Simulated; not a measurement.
## Deforming CdTe

```yaml
crystal:
  lattice:
    - [3.06529, -3.09461, 0.00000]
    - [3.06529, 3.09461, 0.00000]
    - [0.00000, 0.00000, 6.09065]
  atoms:
    - { symbol: Cd, position: [0.27703, 0.72297, 0.75000] }
    - { symbol: Cd, position: [0.72297, 0.27703, 0.25000] }
    - { symbol: Te, position: [0.76614, 0.23386, 0.75000] }
    - { symbol: Te, position: [0.23386, 0.76614, 0.25000] }
```

Atoms are numbered in the order listed.

The conventional cell has a = 6.131 Å, b = 6.189 Å, c = 6.091 Å, α = 90.00°, β = 90.00°, γ = 90.00°. Cd (atom 1) has 6 Te at 3.03 to 3.16 Å as nearest neighbours. Te (atom 3) is surrounded by 6 Cd at 3.03 to 3.16 Å.

Structure from Materials Project entry mp-1066480 (possibly hypothetical), not relaxed further.

Spin–orbit coupling is left out, though it moves levels of the heavy atoms by tenths of an eV or more.

Computed with DFT, PBE, all-electron LAPW, scalar-relativistic.

Sampling and basis: a Γ-centred 9×9×6 k mesh, Fermi–Dirac smearing of 0.05 eV, basis error target 1 meV/atom, no spin polarisation.

The unchanged cell is at -0.25 GPa.

In a metal, stresses and small energies carry noise from the k mesh.

x, y and z are the Cartesian axes of the cell as listed; fractional coordinates follow a strain, and an engineering shear is twice the off-diagonal strain component.

(1) One change gave: energy change under 1 meV/atom; stress change (xx, yy, zz, yz, xz, xy) 0.00, 0.00, 0.00, 0.16, 0.15, 0.14 GPa, compression positive. Which change was it?
A. equal xy, yz and zx engineering shear strains of +3 %
B. equal xy, yz and zx engineering shear strains of -3 %
C. equal xy, yz and zx engineering shear strains of -2 %
D. equal xy, yz and zx engineering shear strains of +2 %
E. equal xy, yz and zx engineering shear strains of +1 %
F. equal xy, yz and zx engineering shear strains of -1 %

Answers

(1) F. For equal xy, yz and zx engineering shear strains of -2 %: energy change +2 meV/atom; stress change (xx, yy, zz, yz, xz, xy) 0.01, 0.01, 0.01, 0.32, 0.31, 0.29 GPa, compression positive. For equal xy, yz and zx engineering shear strains of +1 %: energy change under 1 meV/atom; stress change (xx, yy, zz, yz, xz, xy) 0.00, 0.00, 0.00, -0.16, -0.15, -0.14 GPa, compression positive. For equal xy, yz and zx engineering shear strains of +3 %: energy change +4 meV/atom; stress change (xx, yy, zz, yz, xz, xy) 0.03, 0.01, 0.02, -0.48, -0.47, -0.45 GPa, compression positive. For equal xy, yz and zx engineering shear strains of -3 %: energy change +4 meV/atom; stress change (xx, yy, zz, yz, xz, xy) 0.03, 0.02, 0.02, 0.48, 0.46, 0.44 GPa, compression positive; change of the force on Te3 (0.006, 0.000, -0.012) eV/Å. For equal xy, yz and zx engineering shear strains of +2 %: energy change +2 meV/atom; stress change (xx, yy, zz, yz, xz, xy) 0.02, 0.01, 0.01, -0.31, -0.30, -0.29 GPa, compression positive.

Cost: 7 timed runs behind this (inputs of 4 atoms) needed 1.7 to 3.1 min of wall time each (median 2.4 min), on one thread of Intel Xeon 6975P-C (Granite Rapids), where recorded. Launch command of the longest: `dft run input.yaml --threads 1 --pin off --max-ram 4096MiB --backend cpu --events-out ev --progress --plain --runs-dir out`. Some hosts were shared with other jobs. The program was a development build.
